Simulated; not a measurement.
## SrMn2P2 under changes of volume

One of the cells (18.311 Å³/atom); the others are scaled copies at fixed shape and fractional positions:

```
CELL_PARAMETERS angstrom
3.85173 0.00000 0.00000
-1.92586 3.33569 0.00000
0.00000 0.00000 7.12575
ATOMIC_POSITIONS crystal
Sr 0.00000 0.00000 0.00000
Mn 0.33333 0.66667 0.61223
Mn 0.66667 0.33333 0.38777
P 0.33333 0.66667 0.29406
P 0.66667 0.33333 0.70594
```

The cell is a database's computed one.

| Property | Result |
| --- | --- |
| Program | unnamed code |
| Functional | PBE |
| Potentials or basis | built-in PAW |
| Cutoff | 420 eV (not typed: the program's choice for these potentials) |
| k mesh | 8 × 8 × 4 |
| Occupations | fermi-dirac, width 0.05 eV |
| Spin | collinear spin, ferromagnetic start |
| Starting moments | [0.0, 4.0, 4.0, 0.0, 0.0] μB |

| volume (Å³/atom) | energy over the lowest point (meV/atom) | pressure (GPa) | moment (μB per cell) | largest force (eV/Å) |
| --- | --- | --- | --- | --- |
| 17.212 | 15.99 | 5.4 | 3.62 | 0.237 |
| 17.578 | 6.35 | 3.2 | 3.80 | 0.144 |
| 17.944 | 1.17 | 1.3 | 4.00 | 0.072 |
| 18.311 | 0.00 | -0.3 | 4.19 | 0.066 |
| 18.677 | ? | ? | ? | ? |
| 19.043 | 8.23 | -3.2 | 4.54 | 0.140 |
| 19.409 | 16.93 | -4.3 | 4.72 | 0.198 |

What does the run at 18.677 Å³/atom give?

Energy over the lowest point 2.49 meV/atom; pressure -1.8 GPa; moment 4.37 μB per cell; largest force 0.096 eV/Å.

Worked out: A Birch-Murnaghan fit of order 3 (a polynomial in V^(-2/3)) to the other rows has its minimum at 18.24 Å³/atom with B0 = V·E''(V) = 81 GPa and B' = 4.1 at fixed shape and positions, which overstates the stiffness. It gives 2.48 meV/atom at 18.677 Å³/atom, against the run's 2.49, and -dE/dV = -1.8 GPa, against -1.8. A straight line through the other rows of the moment, of slope 0.501 μB per Å³/atom, gives 4.36 μB, against the run's 4.37.

Energies are extrapolated to zero smearing.

Caveats: only a ferromagnetic start was run, and an antiferromagnetic order may lie lower in energy.

Timing: 7 timed runs behind this (PBE single point; inputs of 5 atoms) took 8.7 to 11 s of wall time each (median 10 s), on 2 threads of Arm Neoverse V2. Launch command: `dft run input.yaml --threads 2 --pin off --max-ram 5120MiB --backend cpu --events-out ev --progress --plain --runs-dir out`. The hosts were shared, and the program was a development build.
